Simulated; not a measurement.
**Gradients around a point defect in Ca2Si with Ag replacing Ca**

Defect: Ag replacing Ca, cell charge -1, 24 atoms; a supercell of Ca2Si (space group Pnma) built from a computed structure from the Materials Project (it need not be an observed phase), with the ions relaxed around the defect (PBE).

```cif
data_Ca15Si8Ag
_symmetry_space_group_name_H-M 'Cm'
_symmetry_Int_Tables_number 8
_cell_length_a 15.2109
_cell_length_b 9.6643
_cell_length_c 11.7999
_cell_angle_alpha 90.000
_cell_angle_beta 130.131
_cell_angle_gamma 90.000
loop_
_atom_site_label
_atom_site_type_symbol
_atom_site_symmetry_multiplicity
_atom_site_Wyckoff_symbol
_atom_site_fract_x
_atom_site_fract_y
_atom_site_fract_z
Ag Ag 2 a 0.1628 0.0000 0.9546
Ca2 Ca 2 a 0.6637 0.0000 0.9183
Ca3 Ca 4 b 0.0850 0.2474 0.0711
Ca5 Ca 2 a 0.7303 0.0000 0.5780
Ca6 Ca 2 a 0.2558 0.0000 0.5699
Ca7 Ca 4 b 0.5114 0.2533 0.4253
Ca9 Ca 4 b 0.2699 0.7836 0.8237
Ca11 Ca 2 a 0.4639 0.0000 0.1700
Ca12 Ca 2 a 0.4692 0.5000 0.1677
Ca13 Ca 4 b 0.9643 0.7781 0.6915
Ca15 Ca 2 a 0.7915 0.0000 0.3218
Ca16 Ca 2 a 0.7933 0.5000 0.3063
Si17 Si 4 b 0.6981 0.7556 0.3945
Si19 Si 2 a 0.0663 0.0000 0.6119
Si20 Si 2 a 0.0422 0.5000 0.5973
Si21 Si 4 b 0.2989 0.2441 0.1014
Si23 Si 2 a 0.9501 0.0000 0.8906
Si24 Si 2 a 0.4555 0.0000 0.8987
```

One atom of each set is listed; the run and its k-mesh use a cell of 24 atoms with edges of 10.23, 11.80, 9.01 Å.

Method: Kohn–Sham DFT, PBE, plane waves and PAW, scalar-relativistic, 420 eV cutoff, Γ-centred 3×3×3 k-points, Fermi–Dirac smearing 0.01 eV, cell charge -1.

Conventions: |V_zz| ≥ |V_yy| ≥ |V_xx|, η = (V_xx − V_yy)/V_zz, C_Q = eQV_zz/h.

Moments used: Q(43Ca) = -40.80 mb. A dash for C_Q marks nuclei without such a moment.

The last gradient column comes from a run on the pure host: its own cell of 12 atoms at the same lattice, PBE, 4×6×3 k-points, ions relaxed with PBE. Small differences can come from the two k-meshes.

(1) What gradients do the nuclei at and around the defect feel?

Results:

(1) The run is not spin-polarised.

| site | atoms alike | distance (Å) | to the next image (Å) | V_zz (10²¹ V/m²) | η | C_Q (MHz) | V_zz (η) in the pure host |
| --- | --- | --- | --- | --- | --- | --- | --- |
| Ag | 1 | 0.00 | 9.01 | 6.20 | 0.20 | – | Ca 1.25 (0.02) |
| Si23 | 1 | 2.81 | 6.88 | 2.95 | 0.11 | – | 0.47 (0.57) |
| Si21 | 2 | 2.87 | 7.22 | 2.83 | 0.38 | – | 0.47 (0.57) |
| Ca16 | 1 | 3.25 | 7.62 | -0.35 | 0.25 | 0.343 | 0.94 (0.49) |
| Si19 | 1 | 3.30 | 7.73 | 3.11 | 0.76 | – | 0.47 (0.57) |
| Ca3 | 2 | 3.33 | 6.14 | 1.11 | 0.60 | -1.10 | 1.25 (0.02) |
| Ca13 | 2 | 3.36 | 7.24 | 1.52 | 0.15 | -1.50 | 0.94 (0.49) |
| Ca11 | 1 | 3.53 | 6.99 | 1.38 | 0.03 | -1.36 | 0.94 (0.49) |
| Ca9 | 2 | 3.56 | 5.81 | 1.44 | 0.30 | -1.42 | 0.94 (0.49) |
| Ca15 | 1 | 5.77 | 5.92 | 1.51 | 0.04 | -1.49 | 0.94 (0.49) |
| Si20 | 1 | 5.87 | 5.88 | -0.30 | 0.01 | – | 0.47 (0.57) |

The nearest sites are listed, then the nearest (where missing) and the farthest of each element: 11 of 18 sites, with |V_zz| up to 2.04 on the others.

Against the pure host, among the host's own atoms, the gradient tensor moves most on Si21 at 2.87 Å, by 3.07 along its most changed direction (V_zz from 0.47 to 2.83, now along another axis); on Si20, the farthest listed (5.87 Å), it moves by 0.52. On Si23, Si21, Ca16, Si19, Ca9 and Si20 the largest value lies along another axis than in the host, so the two V_zz can't be compared directly.

The impurity has 4 Si at 2.81–3.30 Å, 8 Ca at 3.25–3.56 Å.

The defect repeats with the cell of 24 atoms, so it feels its images. Ca15 and Si20 lie about as near to a second image as to the first, so V_zz and η there (zeros too) aren't those beside a lone defect. The relaxation keeps the site symmetry m of the start, so the impurity can move only within its mirror plane; a start off the site could end lower. The gap on the mesh is only 0.14 eV, so the electronic state itself may be unsound. A uniform background compensates the cell's charge. Without spin–orbit coupling (the program notes it for Ag) the gradients can shift by some per cent, and by up to a factor of two as the program warns. With a gap of 0.1 eV on this mesh, small gradients can still move by 0.1 × 10²¹ V/m² or more as the k-mesh gets denser.

The relaxation (7 steps) took 12 min of wall time (12 min of CPU time) and 1.4 GiB at its peak, on 1 thread of Arm Neoverse V1 (aarch64; 8 cores open to the job, memory cap 3.0 GiB, no GPU), a shared host with a load of 0.5 a core.
